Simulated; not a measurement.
Na6S2ClO8F: ¹⁷O NMR of the central transition

Cell: an entry of the Crystallography Open Database (COD), its atoms then relaxed with PBE in this cell.

Space group Fm-3m (No. 225); a = 10.0710 Å.

| site | Wyckoff | site symmetry | x | y | z |
| --- | --- | --- | --- | --- | --- |
| Na | 24e | 4m.m | 0.2235 | 0.5000 | 0.5000 |
| S | 8c | -43m | 0.2500 | 0.2500 | 0.2500 |
| Cl | 4b | m-3m | 0.5000 | 0.5000 | 0.5000 |
| O | 32f | .3m | 0.1643 | 0.1643 | 0.1643 |
| F | 4a | m-3m | 0.0000 | 0.0000 | 0.0000 |

One atom of each set is listed; the run and its k-mesh use a cell of 18 atoms with edges of 7.12, 7.12, 7.12 Å.

Method: Kohn–Sham DFT, PBE, plane waves and PAW, scalar-relativistic, 420 eV cutoff, Γ-centred 4×4×4 k-points, Fermi–Dirac smearing 0.02 eV.

¹⁷O has I = 5/2 and Q = -25.58 mb (Pyykkö 2018); at 21.1 T its Larmor frequency is ν₀ = 121.8 MHz. Only the quadrupole interaction is simulated: positions count from each site's isotropic chemical shift, and J coupling is left out, as are shift anisotropy and dipolar coupling, which fast spinning averages.

Question: Give C_Q, η, the quadrupolar product P_Q = |C_Q|(1 + η²/3)^½, the second-order isotropic shift and the breadth of the pattern (fast magic-angle spinning) for each O site.

Answer: 

```
site                         first shell  C_Q (MHz)     η  P_Q (MHz)  δ_QIS (ppm)  breadth (kHz)
   O  1 S at 1.50 Å; also 3 Na at 2.41 Å      -8.38  0.00       8.38        -28.4           7.41
```

δ_QIS = −(ν_Q²/30ν₀²)[I(I+1) − 3/4](1 + η²/3) × 10⁶ ppm with ν_Q = 3|C_Q|/[2I(2I−1)]; it falls as 1/B₀² in ppm, and the breadth as 1/B₀ in kHz.

An axis of threefold or higher order runs through O, so V_zz lies along it and η is zero.

The run behind this (18 atoms in its input) took 32 s of wall time on one thread of Arm Neoverse V2. Launch command: `dft run input.yaml --threads 1 --pin off --max-ram 2560MiB --backend cpu --events-out ev --progress --plain --runs-dir out`. The host was shared, so the time is rough. The program was a development build.
